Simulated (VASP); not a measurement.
**CSO under changes of volume**

One of the cells (26.572 Å³/atom); the others are scaled copies at fixed shape and fractional positions:

```
S O C
1.0
     2.61794   -3.65189    0.00000
     2.61794    3.65189    0.00000
    -0.93716    0.00000    4.16905
S O C
1 1 1
Direct
  0.31168 0.31168 0.99850
  0.78374 0.78374 0.43643
  0.58039 0.58039 0.24835
```

The cell comes from a database or a generator and needn't be the stable form of this composition.

```yaml
Program: VASP 6.6.1
Functional: PBEsol
Potentials_or_basis: VASP PAW PBE potentials, release 64 (S, O, C)
Cutoff: 520 eV
k_mesh: 7 × 7 × 7
Occupations: fermi-dirac, width 0.05 eV
Spin: no spin polarisation
```

```csv
volume (Å³/atom),energy over the lowest point (meV/atom),pressure (GPa),gap on the mesh (eV),largest force (eV/Å)
24.488,15.53,3.8,5.05,2.380
25.009,5.35,2.3,5.01,1.441
25.530,0.00,0.8,4.96,0.564
26.572,?,?,?,?
27.093,8.73,-2.7,4.82,1.738
27.614,18.66,-3.6,4.77,2.408
```

Problem. What does the run at 26.572 Å³/atom give?

Solution. Energy over the lowest point 2.08 meV/atom; pressure -1.6 GPa; gap on the mesh 4.87 eV; largest force 1.022 eV/Å.

Worked out: A Birch-Murnaghan fit of order 3 (a polynomial in V^(-2/3)) to the other rows has its minimum at 25.91 Å³/atom with B0 = V·E''(V) = 63 GPa and B' = 3.8 at fixed shape and positions, which overstates the stiffness. It gives 2.08 meV/atom at 26.572 Å³/atom, against the run's 2.08, and -dE/dV = -1.5 GPa, against -1.6. A straight line through the other rows of the gap, of slope -2.35 eV per unit of ln V, gives 4.86 eV, against the run's 4.87.

Energies are extrapolated to zero smearing.

Caveats: the standard files for N, O and F lose accuracy on very short bonds; the PAW data sets were made with another functional, which shifts forces and pressure a little; an odd mesh through Γ misses points on the zone boundary, where band edges often lie.

Cost: 6 timed runs behind this (PBEsol equation of state; inputs of 3 atoms) took 50 to 58 s of wall time each (median 55 s), on one MPI rank of AMD EPYC 9R45 (Zen 5). Launch command: `mpirun -np 1 vasp_std > vasp.out`. The hosts were shared, so the times are rough.
